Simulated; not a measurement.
**Electrostatic potentials at the Cl nuclei in Yb4Cl6O**

Cell: a computed structure from the Materials Project (it need not be an observed phase).

Space group P6_3mc (No. 186); a = 8.9851, c = 6.7815 Å, γ = 120.00°.

```csv
site,Wyckoff,site symmetry,x,y,z
Yb1,2b,3m.,0.6667,0.3333,0.9300
Yb2,6c,.m.,0.6023,0.8012,0.0019
Cl9,6c,.m.,0.5354,0.0708,0.2122
Cl10,6c,.m.,0.1385,0.8615,0.3875
O,2b,3m.,0.6667,0.3333,0.6067
```

One atom of each set is listed.

The numbers come from a DFT calculation (r2SCAN, plane waves and PAW, scalar-relativistic, 500 eV cutoff, Γ-centred 3×3×3 k-points, Fermi–Dirac smearing 0.02 eV).

The potential at a nucleus is that of all electrons and the other nuclei. A higher potential binds the core electrons more strongly, so differences between sites of one element are the initial-state part of core-level shifts.

(1) Rank the Cl sites by the potential at the nucleus, lowest first, and give each against the lowest.
A. Cl9: 6 Yb at 2.80–3.47 Å
B. Cl10: 4 Yb at 2.78–3.05 Å

Results:

(1) B (0.00 V), A (0.25 V).

The largest force is 0.4 eV/Å, so the atoms aren't at the calculated equilibrium and relaxing them would move these values.

Cost: the run behind this (22 atoms in its input) needed 2.2 min on one thread of AMD EPYC 7R13 (Zen 3). The command was `dft run input.yaml --threads 1 --pin off --max-ram 2560MiB --backend cpu --events-out ev --progress --plain --runs-dir out`. The host was shared with other jobs. The program was a development build.
